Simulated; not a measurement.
MgS: equation of state with r2SCAN

MgS:

```
CELL_PARAMETERS angstrom
4.03462 0.00000 0.00000
-2.01731 3.49409 0.00000
0.00000 0.00000 6.43229
ATOMIC_POSITIONS crystal
S 0.66667 0.33333 0.87924
S 0.33333 0.66667 0.37924
Mg 0.33333 0.66667 0.99575
Mg 0.66667 0.33333 0.49575
```

The cell comes from a database or a generator and needn't be the stable form of this composition.

```
Program             : unnamed code
Task                : equation of state
Functional          : r2SCAN
Potentials or basis : all-electron LAPW, scalar-relativistic
Basis error allowed : 0.002 eV/atom
k mesh              : 8 × 8 × 4
Occupations         : fermi-dirac, width 0.05 eV
Spin                : no spin polarisation
```

* Equilibrium volume: 22.67 Å³/atom
* Bulk modulus at fixed shape and positions: 60 GPa
* Pressure derivative of the bulk modulus: 3.9

Energy against volume, from the lowest point:
| volume (Å³/atom) | energy (meV/atom) |
| --- | --- |
| 21.309 | 16.90 |
| 21.763 | 7.27 |
| 22.216 | 1.75 |
| 22.670 | 0.00 |
| 23.123 | 1.65 |
| 23.576 | 6.37 |
| 24.030 | 13.89 |

All runs of the series together: 83 s on 2 threads of Arm Neoverse V1 (shared host).

Caveat: the cell was scaled at fixed shape and fractional positions, which overstates the stiffness of a crystal with free parameters, most of all of layers and chains.
